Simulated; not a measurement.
## SrAl$_{2}$H$_{2}$ (P-3m1) under several functionals

Plane-wave DFT with scalar-relativistic PAW potentials. The same structure was relaxed (cell and atoms, symmetry kept) in separate runs at each level. No spin polarisation.

Problem. How do the levels PBE, PBE+D3(BJ), PBEsol, r2SCAN compare?

Solution.
```tsv
level	cutoff (eV)	k mesh	V (Å³/atom)	a (Å)	c (Å)	B0 (GPa)
PBE+D3(BJ)	420	9×9×8	15.950	4.497	4.553	–
PBEsol	420	9×9×8	15.974	4.505	4.545	–
PBE	420	12×12×8	16.783	4.536	4.710	38
r2SCAN	500	9×9×8	16.878	4.521	4.767	42
```

The usual order of volumes, PBEsol < PBE, holds here (15.974, 16.783 Å³/atom). As a rule PBEsol, built on the gradient expansion of slowly varying densities, lies between LDA and PBE; PBE's stronger gradient term for exchange weakens bonds. Adding D3 to PBE changes the volume by -5.0 %; the term is attractive, so it pulls cells in. In metals the pairwise form ignores screening by the conduction electrons and often pulls in too far. r2SCAN lies 0.6 % over PBE in volume.

Cost: 15 of the runs behind this (inputs of 5 atoms) took 35 s to 2.4 min of wall time each (median 94 s), on one thread of Intel Xeon Platinum 8259CL (Skylake/Cascade Lake) or Intel Xeon at 2.5 GHz (Skylake/Cascade Lake), where recorded. Some hosts were shared with other jobs. The program was a development build.
